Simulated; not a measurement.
**Ge: the effect of functional**

Ge:

```xyz
4
Lattice="3.9976 0.0000 0.0000 -1.9988 3.4620 0.0000 0.0000 0.0000 6.5994" Properties=species:S:1:pos:R:3 pbc="T T T"
Ge    0.0000    2.3080    6.1843
Ge    1.9988    1.1540    2.8846
Ge    0.0000    2.3080    3.7148
Ge    1.9988    1.1540    0.4151
```

This isn't the form of Ge at room conditions, which is diamond.

Alike in all runs:

```yaml
Program: an electronic-structure code
Task: band structure
Potentials_or_basis: all-electron LAPW, scalar-relativistic
Cutoff: 291 eV (chosen from the basis error)
Basis_error_allowed: 0.002 eV/atom
k_mesh: 8 × 8 × 4
Occupations: fermi-dirac, width 0.05 eV
Spin: no spin polarisation
```

```tsv
functional	pressure (GPa)
PBEsol	0.0
LDA	?
r2SCAN	0.0
```

Task: What does the run with functional LDA give?

Result: Pressure -1.9 GPa.

Timing: 3 timed runs behind this (inputs of 4 atoms) needed 24 to 26 s of wall time each, on 2 threads of Arm Neoverse V2. The hosts were shared, so the times are rough. The program was a development build.
